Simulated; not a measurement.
## ErCoC2: equation of state with PBE

ErCoC2:

```
Er Co C
1.0
     3.49417    0.00000    0.00000
     0.00000    2.23004    2.96947
     0.00000   -2.23004    2.96947
Er Co C
1 1 2
Direct
  0.00000 0.99127 0.99127
  0.50000 0.60756 0.60756
  0.50000 0.14416 0.45270
  0.50000 0.45270 0.14416
```

The cell comes from a database or a generator and needn't be the stable form of this composition.

```yaml
Program: an electronic-structure code
Task: equation of state
Functional: PBE
Potentials_or_basis: built-in PAW
Cutoff: 420 eV
Density_cutoff: 1680 eV
k_mesh: 8 × 8 × 8
Occupations: fermi-dirac, width 0.05 eV
Spin: collinear spin, ferromagnetic start
Starting_moments: "[3.0, 2.0, 0.0, 0.0] μB"
```

- Equilibrium volume: 11.87 Å³/atom
- Bulk modulus at fixed shape and positions: 183 GPa
- Pressure derivative of the bulk modulus: 4.3

Energy against volume, from the lowest point:
| volume (Å³/atom) | energy (meV/atom) |
| --- | --- |
| 10.875 | 54.84 |
| 11.107 | 30.95 |
| 11.338 | 14.30 |
| 11.569 | 4.19 |
| 11.801 | 0.00 |
| 12.032 | 1.11 |
| 12.263 | 7.01 |

All runs of the series together: 8.6 min on 2 threads of Arm Neoverse V2, on a shared host.

Caveat: the cell was scaled at fixed shape and fractional positions, which overstates the stiffness of a crystal with free parameters, most of all of layers and chains; without U or exact exchange the f levels are misplaced, which can close gaps and shift moments and volumes. The state reached can hang on the start; a lower one may exist.
